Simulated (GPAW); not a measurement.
AlIr:

```
Ir Al
1.0
     2.99455    0.00000    0.00000
     0.00000    2.99455    0.00000
     0.00000    0.00000    2.99455
Ir Al
1 1
Direct
  0.50000 0.50000 0.50000
  0.00000 0.00000 0.00000
```

The cell comes from a database or a generator and needn't be the stable form of this composition.

```yaml
Program: GPAW 26.7.0
Task: single point
Functional: PBEsol
Potentials_or_basis: PAW data sets generated in the run's folder for this functional
Cutoff: 600 eV
Basis: pw
k_mesh: 9 × 9 × 9
Occupations: fermi-dirac, width 0.05 eV
Spin: no spin polarisation
```

On this cell: pressure -0.8 GPa; largest force zero by symmetry; band gap on the k mesh none (metal or under the smearing width).

The same run follows on a disturbed copy (atoms moved at random, drawn with an rms of 0.05 Å):

```
CELL_PARAMETERS angstrom
2.99455 0.00000 0.00000
0.00000 2.99455 0.00000
0.00000 0.00000 2.99455
ATOMIC_POSITIONS crystal
Ir 0.51315 0.50354 0.48606
Al 0.01366 0.99960 0.00045
```

What changes?

The energy (extrapolated to zero smearing) moves by +3.7 meV/atom; pressure -0.6 GPa; largest force 0.331 eV/Å; band gap on the k mesh none (metal or under the smearing width).

Forces in eV/Å, atoms in the order of the input:
```
Ir   0.011 -0.088  0.319
Al  -0.011  0.088 -0.319
```

Stress tensor (GPa, compression positive):
```
-0.55  0.00  0.01
 0.00 -0.56 -0.10
 0.01 -0.10 -0.66
```

Cost: of two timed runs behind this (PBEsol single point; inputs of 2 atoms), the shorter needed 13 s of wall time and the longer 94 s, on one thread of Arm Neoverse V2. The hosts were shared with other jobs.
